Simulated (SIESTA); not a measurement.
The system is CuO.

```
Cu O
1.0
     2.87950    0.00000    0.00000
     0.03907    2.87928    0.00000
     0.01750    0.01724    5.17634
Cu O
2 2
Direct
  0.00000 0.50000 0.00000
  0.50000 0.00000 0.50000
  0.99842 0.00167 0.74989
  0.00158 0.99833 0.25011
```

The cell comes from a database or a generator and needn't be the stable form of this composition.

* Program: SIESTA 5.4.2
* Task: single point
* Functional: PBE
* Potentials or basis: PseudoDojo 0.4 standard (PBE files)
* Basis: DZP (energy shift 0.003 Ry; two zetas on semicore shells)
* Grid cutoff: 800 Ry
* Energy shift: 0.003 Ry
* k mesh: 9 × 9 × 5
* Occupations: fermi-dirac, width 0.05 eV
* Spin: no spin polarisation

On this cell: pressure 7.4 GPa; largest force 0.011 eV/Å; band gap on the k mesh none (metal or under the smearing width).

The same run follows on a disturbed copy (atoms moved at random, drawn with an rms of 0.05 Å):

```
Cu O
1.0
     2.87950    0.00000    0.00000
     0.03907    2.87928    0.00000
     0.01750    0.01724    5.17634
Cu O
2 2
Direct
  0.98699 0.50655 0.99987
  0.48639 0.00099 0.50254
  0.99593 0.99062 0.74703
  0.00004 0.99172 0.25001
```

Q: What changes?

A: The energy (extrapolated to zero smearing) moves by +8.4 meV/atom; pressure 7.7 GPa; largest force 0.736 eV/Å; band gap on the k mesh none (metal or under the smearing width).

Forces in eV/Å, atoms in the order of the input:
```
Cu   0.101 -0.729 -0.015
Cu   0.584 -0.096 -0.346
O   -0.358  0.435  0.312
O   -0.330  0.389  0.048
```

Stress tensor (GPa, compression positive):
```
 7.87  0.17 -0.07
 0.17  7.14 -0.29
-0.07 -0.29  8.00
```

Caveats: short orbitals over semicore shells can move pressures by several GPa; the basis of atomic orbitals isn't converged, which shifts pressures, moduli and gaps; the run has no spin polarisation; semilocal functionals often make such compounds metallic where correlation or magnetic order opens a gap, which also shifts bond lengths.

Of two timed runs behind this (PBE single point; inputs of 4 atoms), the shorter needed 58 s of wall time and the longer 62 s, on one thread of Arm Neoverse V1. Launch command: `siesta CuO.fdf > CuO.out 2>&1`. The hosts were shared with other jobs.
